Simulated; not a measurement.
**NaCrO₂: a prediction, then the measurements**

All numbers below come from DFT PBE+U, scalar-relativistic, plane waves, PAW.

Cutoff 420 eV; k points 9×9×9 on the computed 4-atom cell (Γ-centred); Gaussian smearing, width 0.02 eV; U_eff Cr 3.70 eV on the d shells (Löwdin-orthogonalised atomic orbitals); collinear spin from starting moments 0 2.8 0 0 μB.

Relaxed structure, symmetry kept:

```
Na Cr O
1.0
     1.51799    0.87641    5.34544
    -1.51799    0.87641    5.34544
     0.00000   -1.75282    5.34544
Na Cr O
1 1 2
Direct
  0.50000 0.50000 0.50000
  0.00000 0.00000 0.00000
  0.26789 0.26789 0.26789
  0.73211 0.73211 0.73211
```

```
Space group                                                                                                                                 : R-3m (No. 166)
Volume per atom                                                                                                                             : 10.67 Å³
Kohn–Sham band gap                                                                                                                          : 2.82 eV, indirect from (0.391, 0.391, -0.448) to (0.247, 0.247, -0.492) (the valley at (0.286, 0.000, 0.000) lies within 0.03 eV, so the order isn't resolved)
Löwdin character of the top 1 eV of the valence band                                                                                        : O 2p 54 %, Cr 3d 42 %
Löwdin character of the lowest 1 eV of the conduction band                                                                                  : Cr 3d 65 %, O 2p 26 %
Electron masses at the edge by Cartesian direction of the standard setting (m_e; degenerate bands sorted by energy; no spin-orbit coupling) : x: 1.2; y: 0.71; z: 1.4
Hole masses at the edge by Cartesian direction of the standard setting (m_e; degenerate bands sorted by energy; no spin-orbit coupling)     : x: 6.8; y: 1.4; z: 3.2
Bulk modulus                                                                                                                                : 117 GPa
Its pressure derivative                                                                                                                     : 4.5
Bader charges (e)                                                                                                                           : Na (1 in the cell) 0.85, Cr (1 in the cell) 1.77, O (2 in the cell) -1.31
Total moment                                                                                                                                : 3.00 μB per cell
Site moments (μB; atoms counted from 1 over the whole cell)                                                                                 : Cr (atom 2) 2.55
```

The state reached may not be the lowest one.

Only this magnetic start was tried.

**The experiment to reproduce.**

“Thermal Expansion in Layered NaxMO2”, 2018, pmc:5838218 quotes, for a powder of NaCrO2 at 300 K: lattice constant a 2.97247 ± 0.00003 Å; lattice constant c 15.9654 ± 0.00018 Å.

A measured lattice constant a of NaCrO2 is 2.97247 Å (300 K; powder; quoted in the paper above); the calculated 3.036 Å misses it by +2.1 %. Against the measured lattice constant c of NaCrO2, 15.9654 Å (300 K; powder; quoted in the paper above), the calculated 16.036 Å is off by +0.4 %. The calculation is for 0 K without zero-point motion. The calculated magnetic order may not be the real one, and cell, gap and energy hang on it, so these differences aren't the functional's alone.

Cost: 11 runs of about 10 core-minutes in all, on Arm Neoverse V1 (shared hosts).